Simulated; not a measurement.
Ta2Be: computed properties

All numbers below come from an electronic-structure code, DFT PBE, scalar-relativistic, plane waves, PAW.

Settings: cutoff 420 eV, Γ-centred mesh 10×10×10 on the computed 6-atom cell, Gaussian smearing of 0.10 eV; no spin polarisation.

The structure is relaxed at this level of theory with its symmetry kept. Whether it is the stable form of this composition wasn't checked.

```cif
data_structure
_symmetry_space_group_name_H-M 'I4/mcm'
_symmetry_Int_Tables_number 140
_cell_length_a 6.0323
_cell_length_b 6.0323
_cell_length_c 4.9118
_cell_angle_alpha 90.000
_cell_angle_beta 90.000
_cell_angle_gamma 90.000
_cell_volume 178.74
loop_
_atom_site_label
_atom_site_type_symbol
_atom_site_symmetry_multiplicity
_atom_site_Wyckoff_symbol
_atom_site_fract_x
_atom_site_fract_y
_atom_site_fract_z
_atom_site_occupancy
Ta1 Ta 8 h 0.16083 0.33917 0.50000 1
Be1 Be 4 a 0.00000 0.00000 0.25000 1
```

| Property | Result |
| --- | --- |
| Space group | I4/mcm (No. 140) |
| Volume per atom | 14.89 Å³ |
| Formation energy from the elements' standard states (uncorrected) | -0.165 eV/atom |
| Kohn–Sham band gap | none (metal) |
| Density of states at the Fermi level | 4.03 states/eV per cell |
| Löwdin character within 0.5 eV of the Fermi level | Ta 5d 78 %, unprojected 12 % |
| Bader charges (e) | Ta (4 in the cell) 0.15, Be (2 in the cell) -0.30 |

Spin-orbit coupling is left out, which matters for the bands of heavy elements.

Timing: 3 timed runs behind this took 4 to 75 s of wall time each, on one thread (processor not recorded). Of these: PBE single point, 75 s. The program was a development build.
